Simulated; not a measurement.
## Levels of theory for Li2O2 (P6_3/mmc)

All numbers come from a plane-wave code. Spin-unpolarised throughout; all numbers are computed.

Li2O2 (P6_3/mmc) from a database of computed structures, relaxed with r2SCAN. It is hexagonal, P6_3/mmc (No. 194); conventional cell a = 3.112 Å, c = 7.595 Å, 7.96 Å³ an atom. Li is surrounded by 6 O at 2.12 Å; Li is surrounded by 6 O at 1.95 Å; O is surrounded by 1 O at 1.53 Å and 6 Li at 1.95–2.12 Å.

```cif
data_structure
_symmetry_space_group_name_H-M 'P6_3/mmc'
_symmetry_Int_Tables_number 194
_cell_length_a 3.1118
_cell_length_b 3.1118
_cell_length_c 7.5954
_cell_angle_alpha 90.000
_cell_angle_beta 90.000
_cell_angle_gamma 120.000
_cell_volume 63.70
loop_
_atom_site_label
_atom_site_type_symbol
_atom_site_symmetry_multiplicity
_atom_site_Wyckoff_symbol
_atom_site_fract_x
_atom_site_fract_y
_atom_site_fract_z
_atom_site_occupancy
Li1 Li 2 a 0.00000 0.00000 0.00000 1
Li2 Li 2 c 0.33333 0.66667 0.25000 1
O1 O 4 f 0.33333 0.66667 0.64940 1
```

Relaxed lattice by functional, symmetry kept:

| functional | k mesh | a (Å) | c (Å) | volume (Å³/atom) |
| --- | --- | --- | --- | --- |
| PBE | 12×12×4 | 3.160 | 7.690 | 8.31 |
| r2SCAN | 12×12×4 | 3.112 | 7.595 | 7.96 |
| PBEsol | 12×12×4 | 3.123 | 7.565 | 7.99 |

Band edges at fixed r2SCAN geometry:

| level | k mesh | gap (eV) | kind | edges | least direct gap (eV) | rough cost |
| --- | --- | --- | --- | --- | --- | --- |
| PBE | 12×12×4 | 2.23 | indirect | Γ–M (0.20) → Γ | 2.24 | 6 core-seconds |
| r2SCAN | 12×12×4 | 2.83 | indirect | Γ–M (0.21) → Γ | 2.84 | 8 core-seconds |
| HSE06 | 6×6×2 | 4.44 | indirect | Γ–M (0.21) → Γ | 4.44 | 60 core-seconds |
| PBE0 | 6×6×2 | 5.21 | indirect | Γ–M (0.21) → Γ | 5.22 | 60 core-seconds |

PBE: smearing of 0.02 eV; the others have fixed occupations.
Wave cutoffs: 420 eV, 500 eV (r2SCAN).
Points off the special ones are mesh points or PBE's searched band edges, reused at the other levels.
Costs come from shared machines and give only the order; PBE's includes the band path. The runs had 4 threads of Intel(R) Xeon(R) Platinum 8488C (Sapphire Rapids), on a shared host.

With HSE06 the valence top lies at Γ–M (0.21 of the way from Γ) and the conduction bottom at Γ, 4.436 eV higher; the smallest vertical gap, at Γ, is 4.443 eV. Least and direct gap differ so little that the kind isn't settled.

r2SCAN covers 27 % of the step from PBE to HSE06. Direct and least gap lie within 0.04 eV at some levels, so the kind of gap isn't settled.

r2SCAN (ground state on 9×9×4): The clamped-ion dielectric constant comes out as 2.53 along x and y, 3.58 along z. Born charges, averaged over directions: Li +0.93 to +1.13, O -1.03 e.

On the PBEsol cell (a = 3.123 Å, c = 7.565 Å), with PBEsol: All optical modes at Γ are real, from 130 to 824 cm⁻¹ without the longitudinal term; this says nothing of other wave vectors. The long-range field leaves the highest mode where it is. ε∞: 2.78 along x and y, 3.93 along z. With the ions relaxed, ε⁰ is 7.8 along x and y, 12.5 along z. Born charges, averaged over directions: Li +0.93 to +1.13, O -1.03 e.

The meshes of the hybrids are coarse, so their gaps aren't converged to the digits shown.
